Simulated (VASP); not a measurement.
# Si (P6/mmm) in VASP: further runs, part 3 of 6

VASP 6.6.1. Earlier steps stand in the parts before.

### Step 30. Equation of state, PBE, 14.23 Å³/atom

Contents of INCAR:

```
SYSTEM = Si
PREC = Accurate ; ENCUT = 220
EDIFF = 1E-6 ; ISMEAR = 0
SIGMA = 0.05 ; LREAL = .False.
LASPH = .True. ; NELM = 100
ALGO = Normal ; ISIF = 2
LWAVE = .False. ; LCHARG = .False.
GGA = PE ; ADDGRID = .False.
```

Contents of KPOINTS:

```
regular mesh
0
Gamma
  6 6 5
  0 0 0
```

Contents of POSCAR:

```
Si
1.0
    2.5940708756      0.0000000000      0.0000000000
   -1.2970354378      2.2465312775      0.0000000000
    0.0000000000      0.0000000000      2.4414400160
Si
1
Direct
    0.0000000000      0.0000000000      0.0000000000
```

Potentials or basis: VASP PAW PBE potentials, release 64 (Si).

Run with:

```sh
cat potpaw_PBE.64/Si/POTCAR > POTCAR
mpirun -np 1 vasp_std > vasp.out
```

Run time: 4.5 s. Hardware: 1 thread of Intel Xeon Platinum 8488C (Sapphire Rapids), shared host; peak memory 0.1 GiB.

The run converged, but a check on its numbers failed (symmetry, net force, bounds or a known fault of this set-up), so they aren't taken as properties of the crystal.

Caveat: the k mesh is coarse (spacing up to 0.51 Å⁻¹), so the values aren't converged; the cutoff lies under the usual one of these potentials, so the numbers hold a large basis-set error.

### Step 31. Equation of state, PBE, 15.11 Å³/atom

INCAR is that of step 30.

KPOINTS is that of step 30.

Contents of POSCAR:

```
Si
1.0
    2.6464904709      0.0000000000      0.0000000000
   -1.3232452355      2.2919279786      0.0000000000
    0.0000000000      0.0000000000      2.4907753286
Si
1
Direct
    0.0000000000      0.0000000000      0.0000000000
```

Run with:

```sh
cat potpaw_PBE.64/Si/POTCAR > POTCAR
mpirun -np 1 vasp_std > vasp.out
```

Run time: 4.5 s. Hardware: 1 thread of Intel Xeon Platinum 8488C (Sapphire Rapids), shared host; peak memory 0.1 GiB.

The run converged, but a check on its numbers failed (symmetry, net force, bounds or a known fault of this set-up), so they aren't taken as properties of the crystal.

Caveat: the k mesh is coarse (spacing up to 0.50 Å⁻¹), so the values aren't converged; the cutoff lies under the usual one of these potentials, so the numbers hold a large basis-set error.

### Step 32. Equation of state, PBE, 14.23 Å³/atom

INCAR, as its differences from that of step 31:

```diff
@@ -1,3 +1,3 @@
 SYSTEM = Si
-PREC = Accurate ; ENCUT = 220
+PREC = Accurate ; ENCUT = 340
 EDIFF = 1E-6 ; ISMEAR = 0
```

Contents of KPOINTS:

```
regular mesh
0
Gamma
  5 5 4
  0 0 0
```

Contents of POSCAR:

```
Si
1.0
    2.5940708756      0.0000000000      0.0000000000
   -1.2970354378      2.2465312775      0.0000000000
    0.0000000000      0.0000000000      2.4414400160
Si
1
Direct
    0.0000000000      0.0000000000      0.0000000000
```

Run with:

```sh
cat potpaw_PBE.64/Si/POTCAR > POTCAR
mpirun -np 1 vasp_std > vasp.out
```

Run time: 4.6 s. Hardware: 1 thread of Intel Xeon Platinum 8488C (Sapphire Rapids), shared host; peak memory 0.1 GiB.

These settings aren't checked as converged: the numbers below hold their error.

What came out:

```yaml
Free_energy: -4.7854 eV
Pressure: 12.4 GPa
Band_gap_on_the_k_mesh: none (metal or under the smearing width)
```

Caveat: the k mesh is coarse (spacing up to 0.64 Å⁻¹), so the values aren't converged.

### Step 33. Equation of state, PBE, 15.11 Å³/atom

INCAR is that of step 32.

KPOINTS is that of step 32.

Contents of POSCAR:

```
Si
1.0
    2.6464904709      0.0000000000      0.0000000000
   -1.3232452355      2.2919279786      0.0000000000
    0.0000000000      0.0000000000      2.4907753286
Si
1
Direct
    0.0000000000      0.0000000000      0.0000000000
```

Potentials or basis: VASP PAW PBE potentials, release 64 (Si).

Run with:

```sh
cat potpaw_PBE.64/Si/POTCAR > POTCAR
mpirun -np 1 vasp_std > vasp.out
```

Wall time 4.7 s (1 thread of Intel Xeon Platinum 8488C (Sapphire Rapids), shared host); peak memory 0.1 GiB.

These settings aren't checked as converged: the numbers below hold their error.

What came out:

```
Free energy            : -4.8318 eV
Pressure               : 4.6 GPa
Band gap on the k mesh : none (metal or under the smearing width)
```

Caveat: the k mesh is coarse (spacing up to 0.63 Å⁻¹), so the values aren't converged.

### Step 34. Equation of state, PBE, 14.23 Å³/atom

INCAR, as its differences from that of step 33:

```diff
@@ -1,3 +1,3 @@
 SYSTEM = Si
-PREC = Accurate ; ENCUT = 340
+PREC = Accurate ; ENCUT = 650
 EDIFF = 1E-6 ; ISMEAR = 0
```

Contents of KPOINTS:

```
regular mesh
0
Gamma
  4 4 3
  0 0 0
```

Contents of POSCAR:

```
Si
1.0
    2.5940708756      0.0000000000      0.0000000000
   -1.2970354378      2.2465312775      0.0000000000
    0.0000000000      0.0000000000      2.4414400160
Si
1
Direct
    0.0000000000      0.0000000000      0.0000000000
```

Run with:

```sh
cat potpaw_PBE.64/Si/POTCAR > POTCAR
mpirun -np 1 vasp_std > vasp.out
```

It took 4.7 s on 1 thread of Intel Xeon Platinum 8488C (Sapphire Rapids), shared host; peak memory 0.12 GiB.

These settings aren't checked as converged: the numbers below hold their error.

Results:

| Quantity | Value |
| --- | --- |
| Free energy | -4.8694 eV |
| Pressure | 8.3 GPa |
| Band gap on the k mesh | none (metal or under the smearing width) |

Caveat: the k mesh is coarse (spacing up to 0.86 Å⁻¹), so the values aren't converged.

### Step 35. Equation of state, PBE, 15.11 Å³/atom

INCAR is that of step 34.

KPOINTS is that of step 34.

Contents of POSCAR:

```
Si
1.0
    2.6464904709      0.0000000000      0.0000000000
   -1.3232452355      2.2919279786      0.0000000000
    0.0000000000      0.0000000000      2.4907753286
Si
1
Direct
    0.0000000000      0.0000000000      0.0000000000
```

Run with:

```sh
cat potpaw_PBE.64/Si/POTCAR > POTCAR
mpirun -np 1 vasp_std > vasp.out
```

It took 4.6 s on 1 thread of Intel Xeon Platinum 8488C (Sapphire Rapids), shared host; peak memory 0.12 GiB.

The run converged, but some of its settings lie outside the range that counts as converged, so its numbers aren't taken as properties of the crystal.

What came out:

- Free energy: -4.8914 eV
- Pressure: 0.2 GPa
- Band gap on the k mesh: none (metal or under the smearing width)

Caveat: the k mesh is coarse (spacing up to 0.84 Å⁻¹), so the values aren't converged.

### Step 36. Equation of state, PBE, 14.23 Å³/atom

INCAR, as its differences from that of step 35:

```diff
@@ -1,3 +1,3 @@
 SYSTEM = Si
-PREC = Accurate ; ENCUT = 650
+PREC = Accurate ; ENCUT = 280
 EDIFF = 1E-6 ; ISMEAR = 0
```

Contents of KPOINTS:

```
regular mesh
0
Gamma
  6 6 5
  0 0 0
```

Contents of POSCAR:

```
Si
1.0
    2.5940708756      0.0000000000      0.0000000000
   -1.2970354378      2.2465312775      0.0000000000
    0.0000000000      0.0000000000      2.4414400160
Si
1
Direct
    0.0000000000      0.0000000000      0.0000000000
```

Potentials or basis: VASP PAW PBE potentials, release 64 (Si).

Run with:

```sh
cat potpaw_PBE.64/Si/POTCAR > POTCAR
mpirun -np 1 vasp_std > vasp.out
```

Wall time 4.1 s (1 thread of Intel Xeon Platinum 8488C (Sapphire Rapids), shared host); peak memory 0.1 GiB.

These settings aren't checked as converged: the numbers below hold their error.

Results:

* Free energy: -4.9625 eV
* Band gap on the k mesh: none (metal or under the smearing width)

Caveat: the k mesh is coarse (spacing up to 0.51 Å⁻¹), so the values aren't converged; the cutoff is under 1.25 times the usual one of these potentials, so pressure, stress and relaxed cells hold a basis-set (Pulay) error.

### Step 37. Equation of state, PBE, 15.11 Å³/atom

INCAR is that of step 36.

KPOINTS is that of step 36.

Contents of POSCAR:

```
Si
1.0
    2.6464904709      0.0000000000      0.0000000000
   -1.3232452355      2.2919279786      0.0000000000
    0.0000000000      0.0000000000      2.4907753286
Si
1
Direct
    0.0000000000      0.0000000000      0.0000000000
```

Run with:

```sh
cat potpaw_PBE.64/Si/POTCAR > POTCAR
mpirun -np 1 vasp_std > vasp.out
```

Run time: 4.9 s. Hardware: 1 thread of Intel Xeon Platinum 8488C (Sapphire Rapids), shared host; peak memory 0.1 GiB.

The run converged, but some of its settings lie outside the range that counts as converged, so its numbers aren't taken as properties of the crystal.

Results:

```yaml
Free_energy: -4.9901 eV
Band_gap_on_the_k_mesh: none (metal or under the smearing width)
```

Caveat: the k mesh is coarse (spacing up to 0.50 Å⁻¹), so the values aren't converged; the cutoff is under 1.25 times the usual one of these potentials, so pressure, stress and relaxed cells hold a basis-set (Pulay) error.

### Step 38. Equation of state, PBE, 14.23 Å³/atom

INCAR, as its differences from that of step 37:

```diff
@@ -1,3 +1,3 @@
 SYSTEM = Si
-PREC = Accurate ; ENCUT = 280
+PREC = Accurate ; ENCUT = 220
 EDIFF = 1E-6 ; ISMEAR = 0
```

Contents of KPOINTS:

```
regular mesh
0
Gamma
  7 7 6
  0 0 0
```

Contents of POSCAR:

```
Si
1.0
    2.5940708756      0.0000000000      0.0000000000
   -1.2970354378      2.2465312775      0.0000000000
    0.0000000000      0.0000000000      2.4414400160
Si
1
Direct
    0.0000000000      0.0000000000      0.0000000000
```

Run with:

```sh
cat potpaw_PBE.64/Si/POTCAR > POTCAR
mpirun -np 1 vasp_std > vasp.out
```

Wall time 5.1 s (1 thread of Intel Xeon Platinum 8488C (Sapphire Rapids), shared host); peak memory 0.1 GiB.

The run converged, but a check on its numbers failed (symmetry, net force, bounds or a known fault of this set-up), so they aren't taken as properties of the crystal.

Caveat: the k mesh is coarse (spacing up to 0.43 Å⁻¹), so the values aren't converged; the cutoff lies under the usual one of these potentials, so the numbers hold a large basis-set error.

### Step 39. Equation of state, PBE, 15.11 Å³/atom

INCAR is that of step 38.

KPOINTS is that of step 38.

Contents of POSCAR:

```
Si
1.0
    2.6464904709      0.0000000000      0.0000000000
   -1.3232452355      2.2919279786      0.0000000000
    0.0000000000      0.0000000000      2.4907753286
Si
1
Direct
    0.0000000000      0.0000000000      0.0000000000
```

Potentials or basis: VASP PAW PBE potentials, release 64 (Si).

Run with:

```sh
cat potpaw_PBE.64/Si/POTCAR > POTCAR
mpirun -np 1 vasp_std > vasp.out
```

Run time: 5.2 s. Hardware: 1 thread of Intel Xeon Platinum 8488C (Sapphire Rapids), shared host; peak memory 0.1 GiB.

The run converged, but a check on its numbers failed (symmetry, net force, bounds or a known fault of this set-up), so they aren't taken as properties of the crystal.

Caveat: the k mesh is coarse (spacing up to 0.42 Å⁻¹), so the values aren't converged; the cutoff lies under the usual one of these potentials, so the numbers hold a large basis-set error.

### Step 40. Equation of state, PBE, 14.23 Å³/atom

INCAR, as its differences from that of step 39:

```diff
@@ -1,3 +1,3 @@
 SYSTEM = Si
-PREC = Accurate ; ENCUT = 220
+PREC = Accurate ; ENCUT = 460
 EDIFF = 1E-6 ; ISMEAR = 0
```

Contents of KPOINTS:

```
regular mesh
0
Gamma
  5 5 4
  0 0 0
```

Contents of POSCAR:

```
Si
1.0
    2.5940708756      0.0000000000      0.0000000000
   -1.2970354378      2.2465312775      0.0000000000
    0.0000000000      0.0000000000      2.4414400160
Si
1
Direct
    0.0000000000      0.0000000000      0.0000000000
```

Run with:

```sh
cat potpaw_PBE.64/Si/POTCAR > POTCAR
mpirun -np 1 vasp_std > vasp.out
```

It took 5.6 s on 1 thread of Intel Xeon Platinum 8488C (Sapphire Rapids), shared host; peak memory 0.11 GiB.

These settings aren't checked as converged: the numbers below hold their error.

What came out:

```
Free energy            : -4.7877 eV
Pressure               : 12.5 GPa
Band gap on the k mesh : none (metal or under the smearing width)
```

Caveat: the k mesh is coarse (spacing up to 0.64 Å⁻¹), so the values aren't converged.

### Step 41. Equation of state, PBE, 15.11 Å³/atom

INCAR is that of step 40.

KPOINTS is that of step 40.

Contents of POSCAR:

```
Si
1.0
    2.6464904709      0.0000000000      0.0000000000
   -1.3232452355      2.2919279786      0.0000000000
    0.0000000000      0.0000000000      2.4907753286
Si
1
Direct
    0.0000000000      0.0000000000      0.0000000000
```

Run with:

```sh
cat potpaw_PBE.64/Si/POTCAR > POTCAR
mpirun -np 1 vasp_std > vasp.out
```

It took 5.9 s on 1 thread of Intel Xeon Platinum 8488C (Sapphire Rapids), shared host; peak memory 0.11 GiB.

These settings aren't checked as converged: the numbers below hold their error.

What came out:

| Property | Result |
| --- | --- |
| Free energy | -4.8341 eV |
| Pressure | 4.7 GPa |
| Band gap on the k mesh | none (metal or under the smearing width) |

Caveat: the k mesh is coarse (spacing up to 0.63 Å⁻¹), so the values aren't converged.

### Step 42. Equation of state, PBE, 14.23 Å³/atom

INCAR, as its differences from that of step 41:

```diff
@@ -3,3 +3,3 @@
 EDIFF = 1E-6 ; ISMEAR = 0
-SIGMA = 0.05 ; LREAL = .False.
+SIGMA = 0.5 ; LREAL = .False.
 LASPH = .True. ; NELM = 100
```

KPOINTS is that of step 41.

Contents of POSCAR:

```
Si
1.0
    2.5940708756      0.0000000000      0.0000000000
   -1.2970354378      2.2465312775      0.0000000000
    0.0000000000      0.0000000000      2.4414400160
Si
1
Direct
    0.0000000000      0.0000000000      0.0000000000
```

Potentials or basis: VASP PAW PBE potentials, release 64 (Si).

Run with:

```sh
cat potpaw_PBE.64/Si/POTCAR > POTCAR
mpirun -np 1 vasp_std > vasp.out
```

Run time: 5.7 s. Hardware: 1 thread of Intel Xeon Platinum 8488C (Sapphire Rapids), shared host; peak memory 0.11 GiB.

These settings aren't checked as converged: the numbers below hold their error.

What came out:

- Free energy: -4.8587 eV
- Pressure: 12.4 GPa
- Band gap on the k mesh: none (metal or under the smearing width)

Caveat: the k mesh is coarse (spacing up to 0.64 Å⁻¹), so the values aren't converged.

### Step 43. Equation of state, PBE, 15.11 Å³/atom

INCAR is that of step 42.

KPOINTS is that of step 42.

Contents of POSCAR:

```
Si
1.0
    2.6464904709      0.0000000000      0.0000000000
   -1.3232452355      2.2919279786      0.0000000000
    0.0000000000      0.0000000000      2.4907753286
Si
1
Direct
    0.0000000000      0.0000000000      0.0000000000
```

Run with:

```sh
cat potpaw_PBE.64/Si/POTCAR > POTCAR
mpirun -np 1 vasp_std > vasp.out
```

It took 5.2 s on 1 thread of Intel Xeon Platinum 8488C (Sapphire Rapids), shared host; peak memory 0.11 GiB.

The run converged, but some of its settings lie outside the range that counts as converged, so its numbers aren't taken as properties of the crystal.

What came out:

| Property | Result |
| --- | --- |
| Free energy | -4.9053 eV |
| Pressure | 4.9 GPa |
| Band gap on the k mesh | none (metal or under the smearing width) |

Caveat: the k mesh is coarse (spacing up to 0.63 Å⁻¹), so the values aren't converged.

### Step 44. Equation of state, PBE, 14.23 Å³/atom

INCAR, as its differences from that of step 43:

```diff
@@ -3,3 +3,3 @@
 EDIFF = 1E-6 ; ISMEAR = 0
-SIGMA = 0.5 ; LREAL = .False.
+SIGMA = 0.2 ; LREAL = .False.
 LASPH = .True. ; NELM = 100
```

KPOINTS is that of step 43.

Contents of POSCAR:

```
Si
1.0
    2.5940708756      0.0000000000      0.0000000000
   -1.2970354378      2.2465312775      0.0000000000
    0.0000000000      0.0000000000      2.4414400160
Si
1
Direct
    0.0000000000      0.0000000000      0.0000000000
```

Run with:

```sh
cat potpaw_PBE.64/Si/POTCAR > POTCAR
mpirun -np 1 vasp_std > vasp.out
```

It took 5.1 s on 1 thread of Intel Xeon Platinum 8488C (Sapphire Rapids), shared host; peak memory 0.11 GiB.

The run converged, but some of its settings lie outside the range that counts as converged, so its numbers aren't taken as properties of the crystal.

Results:

* Free energy: -4.8053 eV
* Pressure: 12.3 GPa
* Band gap on the k mesh: none (metal or under the smearing width)

Caveat: the k mesh is coarse (spacing up to 0.64 Å⁻¹), so the values aren't converged.

### Step 45. Equation of state, PBE, 15.11 Å³/atom

INCAR is that of step 44.

KPOINTS is that of step 44.

Contents of POSCAR:

```
Si
1.0
    2.6464904709      0.0000000000      0.0000000000
   -1.3232452355      2.2919279786      0.0000000000
    0.0000000000      0.0000000000      2.4907753286
Si
1
Direct
    0.0000000000      0.0000000000      0.0000000000
```

Potentials or basis: VASP PAW PBE potentials, release 64 (Si).

Run with:

```sh
cat potpaw_PBE.64/Si/POTCAR > POTCAR
mpirun -np 1 vasp_std > vasp.out
```

Run time: 4.7 s. Hardware: 1 thread of Intel Xeon Platinum 8488C (Sapphire Rapids), shared host; peak memory 0.11 GiB.

The run converged, but some of its settings lie outside the range that counts as converged, so its numbers aren't taken as properties of the crystal.

What came out:

```yaml
Free_energy: -4.8504 eV
Pressure: 4.5 GPa
Band_gap_on_the_k_mesh: none (metal or under the smearing width)
```

Caveat: the k mesh is coarse (spacing up to 0.63 Å⁻¹), so the values aren't converged.

### Step 46. Equation of state, PBE, 14.23 Å³/atom

INCAR, as its differences from that of step 45:

```diff
@@ -3,3 +3,3 @@
 EDIFF = 1E-6 ; ISMEAR = 0
-SIGMA = 0.2 ; LREAL = .False.
+SIGMA = 0.01 ; LREAL = .False.
 LASPH = .True. ; NELM = 100
```

KPOINTS is that of step 45.

Contents of POSCAR:

```
Si
1.0
    2.5940708756      0.0000000000      0.0000000000
   -1.2970354378      2.2465312775      0.0000000000
    0.0000000000      0.0000000000      2.4414400160
Si
1
Direct
    0.0000000000      0.0000000000      0.0000000000
```

Run with:

```sh
cat potpaw_PBE.64/Si/POTCAR > POTCAR
mpirun -np 1 vasp_std > vasp.out
```

Run time: 4.4 s. Hardware: 1 thread of Intel Xeon Platinum 8488C (Sapphire Rapids), shared host; peak memory 0.1 GiB.

These settings aren't checked as converged: the numbers below hold their error.

Results:

```yaml
Free_energy: -4.7835 eV
Pressure: 12.8 GPa
Band_gap_on_the_k_mesh: none (metal or under the smearing width)
```

Caveat: the k mesh is coarse (spacing up to 0.64 Å⁻¹), so the values aren't converged.

### Step 47. Equation of state, PBE, 15.11 Å³/atom

INCAR is that of step 46.

KPOINTS is that of step 46.

Contents of POSCAR:

```
Si
1.0
    2.6464904709      0.0000000000      0.0000000000
   -1.3232452355      2.2919279786      0.0000000000
    0.0000000000      0.0000000000      2.4907753286
Si
1
Direct
    0.0000000000      0.0000000000      0.0000000000
```

Run with:

```sh
cat potpaw_PBE.64/Si/POTCAR > POTCAR
mpirun -np 1 vasp_std > vasp.out
```

Run time: 4.2 s. Hardware: 1 thread of Intel Xeon Platinum 8488C (Sapphire Rapids), shared host; peak memory 0.11 GiB.

The run converged, but some of its settings lie outside the range that counts as converged, so its numbers aren't taken as properties of the crystal.

What came out:

* Free energy: -4.8312 eV
* Pressure: 4.8 GPa
* Band gap on the k mesh: none (metal or under the smearing width)

Caveat: the k mesh is coarse (spacing up to 0.63 Å⁻¹), so the values aren't converged.

### Step 48. Equation of state, PBE, 14.23 Å³/atom

Contents of INCAR:

```
SYSTEM = Si
PREC = Low ; ENCUT = 460
EDIFF = 1E-6 ; ISMEAR = 0
SIGMA = 0.05 ; LREAL = .False.
LASPH = .True. ; NELM = 100
ALGO = Normal ; ISIF = 2
LWAVE = .False. ; LCHARG = .False.
GGA = PE ; ADDGRID = .False.
```

KPOINTS is that of step 47.

Contents of POSCAR:

```
Si
1.0
    2.5940708756      0.0000000000      0.0000000000
   -1.2970354378      2.2465312775      0.0000000000
    0.0000000000      0.0000000000      2.4414400160
Si
1
Direct
    0.0000000000      0.0000000000      0.0000000000
```

Potentials or basis: VASP PAW PBE potentials, release 64 (Si).

Run with:

```sh
cat potpaw_PBE.64/Si/POTCAR > POTCAR
mpirun -np 1 vasp_std > vasp.out
```

It took 3.9 s on 1 thread of Intel Xeon Platinum 8488C (Sapphire Rapids), shared host; peak memory 0.1 GiB.

These settings aren't checked as converged: the numbers below hold their error.

What came out:

```
Free energy            : -4.7876 eV
Pressure               : 12.5 GPa
Band gap on the k mesh : none (metal or under the smearing width)
```

Caveat: the k mesh is coarse (spacing up to 0.64 Å⁻¹), so the values aren't converged.

### Step 49. Equation of state, PBE, 15.11 Å³/atom

INCAR is that of step 48.

KPOINTS is that of step 48.

Contents of POSCAR:

```
Si
1.0
    2.6464904709      0.0000000000      0.0000000000
   -1.3232452355      2.2919279786      0.0000000000
    0.0000000000      0.0000000000      2.4907753286
Si
1
Direct
    0.0000000000      0.0000000000      0.0000000000
```

Run with:

```sh
cat potpaw_PBE.64/Si/POTCAR > POTCAR
mpirun -np 1 vasp_std > vasp.out
```

Run time: 3.6 s. Hardware: 1 thread of Intel Xeon Platinum 8488C (Sapphire Rapids), shared host; peak memory 0.1 GiB.

These settings aren't checked as converged: the numbers below hold their error.

What came out:

| Quantity | Value |
| --- | --- |
| Free energy | -4.8339 eV |
| Pressure | 4.7 GPa |
| Band gap on the k mesh | none (metal or under the smearing width) |

Caveat: the k mesh is coarse (spacing up to 0.63 Å⁻¹), so the values aren't converged.

### Step 50. Equation of state, PBE, 14.23 Å³/atom

INCAR, as its differences from that of step 49:

```diff
@@ -1,3 +1,3 @@
 SYSTEM = Si
-PREC = Low ; ENCUT = 460
+PREC = Normal ; ENCUT = 460
 EDIFF = 1E-6 ; ISMEAR = 0
```

KPOINTS is that of step 49.

Contents of POSCAR:

```
Si
1.0
    2.5940708756      0.0000000000      0.0000000000
   -1.2970354378      2.2465312775      0.0000000000
    0.0000000000      0.0000000000      2.4414400160
Si
1
Direct
    0.0000000000      0.0000000000      0.0000000000
```

Run with:

```sh
cat potpaw_PBE.64/Si/POTCAR > POTCAR
mpirun -np 1 vasp_std > vasp.out
```

It took 4 s on 1 thread of Intel Xeon Platinum 8488C (Sapphire Rapids), shared host; peak memory 0.1 GiB.

These settings aren't checked as converged: the numbers below hold their error.

What came out:

- Free energy: -4.7877 eV
- Pressure: 12.5 GPa
- Band gap on the k mesh: none (metal or under the smearing width)

Caveat: the k mesh is coarse (spacing up to 0.64 Å⁻¹), so the values aren't converged.

(Continued in part 4 of 6.)
